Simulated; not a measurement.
**SiO2: changing the functional**

```
Si O
1.0
     4.23317    0.00000    0.00000
     0.00000    4.23317    0.00000
     0.00000    0.00000    2.69349
Si O
2 4
Cartesian
  0.0000 0.0000 0.0000
  2.1166 2.1166 1.3467
  3.4155 0.8177 1.3467
  1.2989 1.2989 0.0000
  0.8177 3.4155 1.3467
  2.9343 2.9343 0.0000
```

The cell comes from a database or a generator and needn't be the stable form of this composition.

Kept alike: task band structure; k mesh 6 × 6 × 10; occupations fermi-dirac, width 0.05 eV; no spin polarisation. Program: an electronic-structure code, all-electron LAPW, scalar-relativistic. The mesh is that of the run's cell of 6 atoms. No spin-orbit coupling.

| run | band gap (eV) | pressure (GPa) |
| --- | --- | --- |
| A | 5.019 | -13.94 |
| B | 4.996 | -6.65 |
| C | 5.044 | -0.10 |

Pressure is positive in compression. Gaps are the smaller of the mesh's and the band path's.

Task: The runs differ in the functional alone: LDA; PBE; PBEsol. Which run is which?

Result: Run A is LDA; run B is PBEsol; run C is PBE. The band gap runs from 4.996 (PBEsol) to 5.044 eV (PBE). From PBE: LDA -0.025; PBEsol -0.048. The pressure runs from -13.94 (LDA) to -0.10 GPa (PBE). From PBE: LDA -13.84; PBEsol -6.55.

The pressure, not the gap, tells the functionals apart. In this rutile-type (stishovite) cell, PBE is almost stress-free at -0.10 GPa, which suggests a lattice close to its own equilibrium volume. LDA and PBEsol both pull the same cell inward. Gradient corrections favour inhomogeneous densities and so weaken the overbinding of LDA; PBEsol has the softer gradient enhancement and falls between the two.

The gap hardly responds, and its order doesn't follow that of the pressure: PBEsol, not LDA, gives the smallest value. At fixed geometry, all three describe much the same separation between O 2p valence states and the dispersive conduction band of Si and O character. All three gaps lie well below the known gap of stishovite, as expected of Kohn-Sham gaps from semilocal functionals, which lack the derivative discontinuity. Their close agreement is therefore no sign of accuracy. Nor does it show that the gaps would stay this close if each functional were used at its own equilibrium volume.

Wall times with 6 atoms in the input: LDA band structure, 14 s; PBE band structure, 14 s; PBEsol band structure, 18 s. They ran on 4 threads of AMD EPYC 7R43 (Zen 3). Launch command: `dft run input.yaml --threads 4 --pin off --max-ram 12288MiB --backend cpu --events-out ev --progress --plain --runs-dir out`. Each time covers all that its run computed. The hosts were shared, and the program was a development build.
